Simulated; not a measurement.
These are results of DFT PBE, scalar-relativistic, plane waves, PAW, and for the lanthanide a 4f-in-core norm-conserving potential, not measurements. Cutoff 690 eV, Γ-centred meshes of about 0.25 Å⁻¹ or finer for metals and 0.3 Å⁻¹ for insulators (2π included), Gaussian smearing. No spin polarisation. Cell and atoms relax within the symmetry of the start, first on a coarse mesh.

One candidate of a structure search for TmMg was a random cell (R-3m), with a guessed size:

```cif
data_structure
_symmetry_space_group_name_H-M 'R-3m:H'
_symmetry_Int_Tables_number 166
_cell_length_a 3.5378
_cell_length_b 3.5378
_cell_length_c 11.6158
_cell_angle_alpha 90.000
_cell_angle_beta 90.000
_cell_angle_gamma 120.000
_cell_volume 125.91
loop_
_atom_site_label
_atom_site_type_symbol
_atom_site_symmetry_multiplicity
_atom_site_Wyckoff_symbol
_atom_site_fract_x
_atom_site_fract_y
_atom_site_fract_z
_atom_site_occupancy
Tm1 Tm 3 a 0.00000 0.00000 0.00000 1
Mg1 Mg 3 b 0.66667 0.33333 0.83333 1
```

Problem. Where does the relaxation end?

Solution. It goes from R-3m at 21.0 Å³/atom to R-3m at 27.3 Å³/atom, and is of the CuPt (L1_1) type. Conventional cell: a = 3.433 Å, c = 16.049 Å. Tm is surrounded by 6 Mg at 3.33 Å and 6 Tm at 3.43 Å; Mg is surrounded by 6 Tm at 3.33 Å and 6 Mg at 3.43 Å.

```
Tm Mg
1.0
     1.71635    0.99094    5.34980
    -1.71635    0.99094    5.34980
     0.00000   -1.98188    5.34980
Tm Mg
1 1
Cartesian
  0.0000 0.0000 0.0000
  0.0000 0.0000 8.0247
```

Problem. Compare it with the best structure found for TmMg at this level.

Solution. It lies 89 meV/atom above the lowest cell, into which a cell as deposited in COD also relaxes. That cell is of the caesium chloride type. Space group Pm-3m (No. 221), cubic, a = 3.737 Å. Around Tm lie 8 Mg at 3.24 Å and 6 Tm at 3.74 Å; around Mg lie 8 Tm at 3.24 Å and 6 Mg at 3.74 Å. Counting all near atoms (those within 1.25 times the shortest distance at each site; a plus sign parts nearer from farther groups), the guess's end has Tm 12, Mg 12 and the lowest cell has Tm 8+6, Mg 8+6. The lowest cell has 26.1 Å³/atom and no gap on its mesh; the guess's end has none either. The guess's end came back after random moves of its atoms, so it may be a metastable form.

Forms with larger cells weren't tried and may lie lower. Some candidate types were left out of the draw beforehand, so a known form may be missing.

The lanthanide is trivalent by construction, without f bands, f moments or other valences.

Time and hardware: 5 of the runs behind this (PBE cell relaxation; inputs of 2 atoms) needed 17 s to 3.6 min of wall time each (median 22 s), on one thread of Arm Neoverse V2. Launch command: `dft run input.yaml --threads 1 --pin off --max-ram 2816MiB --backend cpu --events-out ev --progress --plain --runs-dir out`. The hosts were shared, and the program was a development build.
